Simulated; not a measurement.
input.yaml

```yaml
crystal:
  lattice:
    - [4.6600314263, -4.8286453096, -0.0065147992]
    - [4.6600314263, 4.8286453096, -0.0065147992]
    - [-3.8633863216, 0.0, 6.0712872592]
  atoms:
    - { symbol: K, position: [0.8590532967, 0.1409467033, 0.75] }
    - { symbol: K, position: [0.1440858237, 0.8559141763, 0.25] }
    - { symbol: Sb, position: [0.5912973774, 0.4087026226, 0.25] }
    - { symbol: Sb, position: [0.4046600547, 0.5953399453, 0.75] }
    - { symbol: S, position: [0.217062271, 0.362985079, 0.2723155497] }
    - { symbol: S, position: [0.637014921, 0.782937729, 0.2276844503] }
    - { symbol: S, position: [0.3625321467, 0.2157058913, 0.7603935244] }
    - { symbol: S, position: [0.7842941087, 0.6374678533, 0.7396064756] }
basis:
  ecutwfc: 420
kpoints:
  mp_grid: { grid: [6, 6, 6] }
hamiltonian:
  xc: pbe
scf:
  occupations: { method: gaussian, width: 0.02 }
output:
  forces: true
  stress: true
  eigenvalues: true
```

Run as
```bash
dft run input.yaml --threads 1 --pin off --max-ram 2560MiB --backend cpu --events-out ev --progress --plain --runs-dir out
```

Level of theory: DFT PBE, scalar-relativistic, plane waves, PAW.

From the run's log, abridged:

```
Pseudopotentials: kind: paw
Pseudopotential: K, paw, valence charge 9, recommended cutoff 420 eV (normal)
Pseudopotential: Sb, paw, valence charge 15, recommended cutoff 420 eV (normal)
Pseudopotential: S, paw, valence charge 6, recommended cutoff 420 eV (normal)
Functional definition: PBE
Crystal: 8 atoms, lattice volume = 272.985 Å³
Basis set: ecut = 420 eV, 5327 PW (Γ), exchange–correlation on 90×90×100 points (8 copies of the dense FFT grid, shifted against one another)
Bands: 44, of which v1, the nominal top of the filled ones, is band 36 counted from 1 (35 counted from 0)
Symmetry: 2 space group operations
Space group: C2 (ITA 5), of the structure as read, at distance tolerance 6.5e-5 Å
k-points: 68 of 216 (time reversal used)
Initial density: superposition of atomic densities (neutral atoms: chi_scale 0, normalization atom), corrected by the library's trained network
Initial wavefunctions: pseudopotential atomic-orbital guess
Functional: x = pbe(κ = 0.804, μ = 0.21951497), c = pbe(β = 0.06672455)
SCF iter   1: F=—  HF=-19658.290824 eV  |F-HF|=—  |Δ(HF+E_count)|=         —  Δρ=1.37e-3  dr2=5.84e-3  ethr=1.77e-3  ⟨swp⟩=8.9  Hψ=13671  notcnv=0  defer=5
SCF iter   2: F=—  HF=-19658.287760 eV  |F-HF|=—  |Δ(HF+E_count)|=   3.06e-3  Δρ=7.25e-4  dr2=1.64e-3  ethr=8.11e-6  ⟨swp⟩=2.3  Hψ=6106  notcnv=0  defer=133
SCF iter   3: F=—  HF=-19658.288236 eV  |F-HF|=—  |Δ(HF+E_count)|=   4.76e-4  Δρ=2.24e-4  dr2=1.84e-4  ethr=2.28e-6  ⟨swp⟩=2.0  Hψ=4192  notcnv=0  defer=65
automatic band count: iteration 3 solves 43 bands in place of 44: the levels show a gap, and the empty bands left out lie too high to hold charge; the band table lists the bands solved (type scf.n_extra_bands for more)
SCF iter   4: F=—  HF=-19658.288268 eV  |F-HF|=—  |Δ(HF+E_count)|=   3.24e-5  Δρ=7.99e-5  dr2=2.09e-5  ethr=2.56e-7  ⟨swp⟩=2.2  Hψ=4062  notcnv=0  defer=65
SCF iter   5: F=—  HF=-19658.288145 eV  |F-HF|=—  |Δ(HF+E_count)|=   1.23e-4  Δρ=3.03e-5  dr2=4.06e-6  ethr=2.91e-8  ⟨swp⟩=2.9  Hψ=5236  notcnv=0  defer=65
SCF iter   6: F=—  HF=-19658.288149 eV  |F-HF|=—  |Δ(HF+E_count)|=   3.27e-6  Δρ=9.68e-6  dr2=3.20e-7  ethr=5.64e-9  ⟨swp⟩=2.0  Hψ=3813  notcnv=0  defer=65
SCF iter   7: F=-19658.288149 eV  HF=-19658.288149 eV  |F-HF|=1.76e-8  |Δ(HF+E_count)|=   3.87e-7  Δρ=2.76e-6  dr2=3.10e-8  ethr=1.39e-10  ⟨swp⟩=11.6  Hψ=12504  notcnv=0
SCF 1 converged in 7 iterations: F = -19658.288149 eV  dr2 = 3.10e-8
SCF converged after 7 iterations
Free energy (F): -19658.288149 eV
Harris-Foulkes:  -19658.288149 eV  (|F-HF|=1.76e-8)
Internal energy: -19658.288149 eV  (E = F + TS)
E sigma→0 (E₀):  -19658.288149 eV
Fermi energy:    3.871442 eV
--- Per-component energies (eV) ---
  E_band       = -778.393603
  E_kinetic    = 1335.281865
  E_local      = -6140.197007  (includes V_loc(G=0)·N_el)
  E_nonlocal   = 861.819240
  E_hartree    = 2545.799959
  E_xc         = -930.501292
  E_vxc        = -864.551273  (∫ρ·V_xc dr)
  E_paw        = -13113.095003  (= ΣΔE_a)
  E_vpaw       = -1062.347871  (= ΣTr[D̂ρ^β])
  E_aug_tail   = -0.000004  (compensation charges beyond the density's cutoff)
  E_ewald      = -4217.395907
  E_smearing   =  0.000000  (= −TS)
--- Forces (eV/Å), atoms counted from 1 ---
  atom   1  K      0.00000000     0.05371839     0.00000000
  atom   2  K      0.00000000    -0.05041165     0.00000000
  atom   3  Sb     0.00000000     1.44302423     0.00000000
  atom   4  Sb     0.00000000    -1.59070807     0.00000000
  atom   5  S      0.89991350    -0.48014562     0.39320231
  atom   6  S     -0.89991350    -0.48014562    -0.39320231
  atom   7  S      0.75361880     0.55232940     0.65342168
  atom   8  S     -0.75361880     0.55232940    -0.65342168
--- Stress (GPa, compression-positive) ---
       -4.690262       0.000000      -0.290726
        0.000000      -3.280305       0.000000
       -0.290726       0.000000      -3.714900
  P = ⅓ Tr σ = -3.8952 GPa (-38.952 kbar)
--- Band table (eV; the first three rows and the last of 68) ---
  k-point 0: bands = ["-25.9800", "-25.9548", "-25.7760", "-25.7737", "-25.7430", "-25.7327", "-25.7304", "-25.7217", "-25.7029", "-25.6929", "-25.6750", "-25.6533", "-9.5419", "-9.5008", "-9.4826", "-9.4710", "-9.4548", "-9.4472", "-9.0866", "-7.8947", "-7.8782", "-7.8050", "-5.0722", "-3.9081", "-0.3830", "-0.0513", "0.4982", "0.5115", "0.7563", "2.0432", "2.0888", "2.1410", "2.3230", "2.6225", "2.6361", "2.8232", "5.2962", "6.4476", "6.7151", "6.8974", "6.9291", "7.4208", "7.5991"]
  k-point 1: bands = ["-25.9799", "-25.9549", "-25.7760", "-25.7737", "-25.7431", "-25.7326", "-25.7305", "-25.7215", "-25.7029", "-25.6928", "-25.6750", "-25.6533", "-9.5412", "-9.5179", "-9.4853", "-9.4752", "-9.4522", "-9.4465", "-9.0030", "-8.0938", "-7.8588", "-7.7302", "-4.9677", "-3.9580", "-0.3100", "-0.0677", "0.2235", "0.7907", "0.8617", "1.6312", "2.1043", "2.3059", "2.3503", "2.4210", "2.7952", "2.8980", "5.2556", "6.3515", "6.7179", "6.7630", "7.0508", "7.3982", "7.9000"]
  k-point 2: bands = ["-25.9798", "-25.9550", "-25.7759", "-25.7737", "-25.7433", "-25.7326", "-25.7307", "-25.7212", "-25.7029", "-25.6928", "-25.6749", "-25.6533", "-9.5447", "-9.5309", "-9.4897", "-9.4833", "-9.4480", "-9.4429", "-8.8178", "-8.3540", "-7.8447", "-7.7271", "-4.7077", "-4.1214", "-0.1815", "0.0138", "0.0683", "0.9327", "1.0561", "1.1939", "2.1300", "2.3034", "2.3755", "2.5057", "2.6457", "2.7390", "5.6530", "6.3072", "6.5472", "6.6290", "7.1387", "7.3815", "8.1658"]
  k-point 67: bands = ["-25.9797", "-25.9550", "-25.7759", "-25.7737", "-25.7433", "-25.7327", "-25.7307", "-25.7211", "-25.7030", "-25.6928", "-25.6749", "-25.6533", "-9.5807", "-9.5805", "-9.5141", "-9.5005", "-9.4558", "-9.4521", "-8.5121", "-8.4848", "-7.7625", "-7.7622", "-4.6377", "-4.6004", "0.4425", "0.4442", "0.4927", "0.5942", "1.3880", "1.4327", "2.1666", "2.2318", "2.3241", "2.4001", "2.7265", "2.7291", "4.7210", "4.8039", "5.7647", "5.8564", "6.0851", "6.2935", "9.4109"]
```

The calculation finished and met its thresholds.

It took 71 s on 1 thread of Arm Neoverse V2, on a shared host, peak memory 0.86 GiB.